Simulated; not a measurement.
Set up this calculation, as the native input.

```
Task                : single point
Functional          : PBEsol
Potentials or basis : all-electron LAPW, scalar-relativistic
Cutoff              : 280 eV (chosen from the basis error)
Basis error allowed : 0.001 eV/atom
k mesh              : 10 × 10 × 7
Occupations         : fermi-dirac, width 0.05 eV
Spin                : collinear spin, ferromagnetic start
Starting moments    : [0.6, 4.0] μB
```

MnIr:

```xyz
2
Lattice="2.7259 0.0000 0.0000 0.0000 2.7259 0.0000 0.0000 0.0000 3.6430" Properties=species:S:1:pos:R:3 pbc="T T T"
Ir    0.0000    0.0000    0.0000
Mn    1.3629    1.3629    1.8215
```

The cell isn't the ideal one: strain_z_fixed_volume = 0.

One way to write it, as run:

input.yaml

```yaml
crystal:
  lattice:
    - [2.7258966415, 0.0, 0.0]
    - [0.0, 2.7258966415, 0.0]
    - [0.0, 0.0, 3.643]
  atoms:
    - { symbol: Ir, position: [0.0, 0.0, 0.0], spin: 0.6 }
    - { symbol: Mn, position: [0.5, 0.5, 0.5], spin: 4.0 }
kpoints:
  mp_grid: { grid: [10, 10, 7] }
scf:
  occupations: { method: fermi_dirac, width: 0.05 }
hamiltonian:
  xc: pbesol
  pseudopotentials: { kind: all_electron, lapw: { basis_error: 0.001 } }
magnetization:
  spin_polarized: true
output:
  forces: true
  stress: true
  eigenvalues: true
```

Potentials or basis: all-electron LAPW, scalar-relativistic.

Command:

```bash
$ dft run input.yaml --threads 2 --pin off --max-ram 6144MiB --backend cpu --events-out ev --progress --plain --runs-dir out
```

Results of the run:

```yaml
Pressure: -20.2 GPa
Band_gap_on_the_k_mesh: none (metal or under the smearing width)
Net_moment: 1.56 μB per cell
Absolute_moment: 1.92 μB per cell
Site_moments: Ir -0.15; Mn +1.71 μB
```

Caveat: the starting moments weren't kept.

It took 30 s on 2 threads of Intel(R) Xeon(R) 6975P-C (Granite Rapids) (shared host), peak memory 0.72 GiB.
